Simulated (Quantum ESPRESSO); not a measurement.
The system is Te2W.

```xyz
6
Lattice="3.5615 0.0000 0.0000 -1.7808 3.0844 0.0000 0.0000 0.0000 14.8472" Properties=species:S:1:pos:R:3 pbc="T T T"
W     1.7808    1.0281   11.1354
W     0.0000    2.0563    3.7118
Te    0.0000    2.0563    9.3417
Te    1.7808    1.0281    5.5056
Te    1.7808    1.0281    1.9180
Te    0.0000    2.0563   12.9292
```

Measurements of this composition are mostly on another form, of space group No. 31.

* Program: Quantum ESPRESSO 7.5
* Task: single point
* Functional: PBE
* Potentials or basis: SSSP 1.3 efficiency PBE
* Cutoff: 748 eV
* Density cutoff: 5987 eV
* k mesh: 9 × 9 × 2
* Occupations: fermi-dirac, width 0.05 eV
* Spin: no spin polarisation

On this cell: pressure 2.1 GPa; largest force 0.409 eV/Å; band gap on the k mesh 0.95 eV, direct.

The same run follows on a disturbed copy (atoms moved at random, drawn with an rms of 0.05 Å):

```xyz
6
Lattice="3.5615 0.0000 0.0000 -1.7808 3.0844 0.0000 0.0000 0.0000 14.8472" Properties=species:S:1:pos:R:3 pbc="T T T"
W     1.7706    1.0449   11.1461
W    -0.0385    2.0966    3.7313
Te    0.0239    2.0574    9.2818
Te    1.7187    1.0021    5.4898
Te    1.7360    1.1091    1.9686
Te    0.0271    2.0821   12.9822
```

Q: What changes?

A: The energy moves by +13.8 meV/atom; pressure 1.6 GPa; largest force 1.163 eV/Å; band gap on the k mesh 0.76 eV, direct.

Forces in eV/Å, atoms in the order of the input:
```
W    0.477 -0.042 -0.287
W   -0.232 -0.257 -0.085
Te  -0.230  0.095  0.521
Te   0.175  0.548  1.010
Te   0.065 -0.294 -0.928
Te  -0.255 -0.050 -0.230
```

Stress tensor (GPa, compression positive):
```
 1.19 -0.38  0.14
-0.38  1.42  1.16
 0.14  1.16  2.22
```

Caveats: spin-orbit coupling is left out, which moves the levels of the heavy elements; an odd mesh through Γ misses points on the zone boundary, where band edges often lie; this functional lacks dispersion, which binds the layers, so the pressure and a relaxed spacing across them are unreliable (some runs).

Timing: of two timed runs behind this (PBE single point; inputs of 6 atoms), the shorter needed 3.1 min of wall time and the longer 10 min, on one thread of Arm Neoverse V1. Launch command: `OMP_NUM_THREADS=1 pw.x -in pw.in > pw.out`. The hosts were shared with other jobs.
